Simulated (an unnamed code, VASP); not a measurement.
This is a calculation of AlAs for VASP 6.6.1.

File INCAR:

```
  ALGO = Normal
  EDIFF = 1E-6
  ENCUT = 600
  GGA_COMPAT = False
  ISIF = 2
  ISMEAR = 0
  IVDW = 13
  LASPH = True
  LCHARG = True
  LMIXTAU = True
  LORBIT = 11
  LREAL = False
  LSORBIT = True
  LVHAR = True
  LWAVE = False
  MAGMOM = 0 0 0 0 0 0
  METAGGA = R2SCAN
  NELM = 60
  PREC = Accurate
  SIGMA = 0.05
  VDW_A1 = 0.51559235
  VDW_A2 = 5.77342911
  VDW_S6 = 1.0
  VDW_S8 = 0.6018749
```

Contents of KPOINTS:

```
k-points
0
Gamma
  6 6 6
```

Contents of POSCAR:

```
AlAs
1.0
    0.0000000000      2.8304000000      2.8304000000
    2.8304000000      0.0000000000      2.8304000000
    2.8304000000      2.8304000000      0.0000000000
As Al
1 1
Direct
    0.7500000000      0.7500000000      0.7500000000
    0.0000000000      0.0000000000      0.0000000000
```

Potentials or basis: VASP PAW PBE potentials, release 64 (As_GW, Al_GW).

Run with:

```sh
$ cat potpaw_PBE.64/As_GW/POTCAR potpaw_PBE.64/Al_GW/POTCAR > POTCAR
$ mpirun -np 1 vasp_ncl > vasp.out
```

Problem. Set up the same calculation for the unnamed code. Potentials there: unnamed-code PAW.

Solution. As run (the cutoff follows the program's own potentials):

Contents of input.yaml:

```yaml
crystal:
  lattice:
    - [0.0, 2.8304, 2.8304]
    - [2.8304, 0.0, 2.8304]
    - [2.8304, 2.8304, 0.0]
  atoms:
    - { symbol: As, position: [0.75, 0.75, 0.75] }
    - { symbol: Al, position: [0.0, 0.0, 0.0] }
hamiltonian:
  xc: r2scan
  pseudopotentials: { kind: paw_fr }
  dispersion: d4
magnetization:
  noncollinear: true
  spin_orbit: true
kpoints:
  mp_grid: { grid: [6, 6, 6] }
scf:
  occupations: { method: gaussian, width: 0.05 }
output:
  forces: true
  stress: true
  eigenvalues: true
  bader: true
  populations: intrinsic
```

Potentials or basis: unnamed-code PAW.

The run is started by

```console
$ dft run input.yaml --threads 2 --pin off --max-ram 5632MiB --backend cpu --events-out ev --progress --plain --runs-dir out
```

Both were run:

|  | VASP | unnamed code | unnamed code less VASP |
| --- | --- | --- | --- |
| gap on the k mesh at the Fermi level (eV) | 1.69 | 1.70 | +0.009 |
| least direct gap on the mesh (eV) | 2.58 | 2.61 | +0.030 |
| pressure (GPa) | -0.1 | 0.0 | +0.04 |
| dispersion energy (meV/atom) | -117.8 | -117.9 | -0.15 |

The two sets of potentials don't hold the same shells in valence.

Caveats: the PAW data sets were made with another functional, which shifts forces and pressure a little (VASP); the PAW data sets come from PBE, with cores solved anew for the run's functional, which leaves a small shift of forces and pressure (unnamed code).

Run times:

|  | VASP | unnamed code |
| --- | --- | --- |
| wall time | not given | 27 s |
| run on | 1 core | 2 threads |
| processor | Intel Xeon 6975P-C (Granite Rapids) | Arm Neoverse N1 |
| launch command | `mpirun -np 1 vasp_ncl > vasp.out` | `dft run input.yaml --threads 2 --pin off --max-ram 5632MiB --backend cpu --events-out ev --progress --plain --runs-dir out` |

Each run was timed once on a host shared with other jobs, which can slow it. A run may also have computed things that aren't shown. The unnamed code was a development build. These times show the scale of the cost.
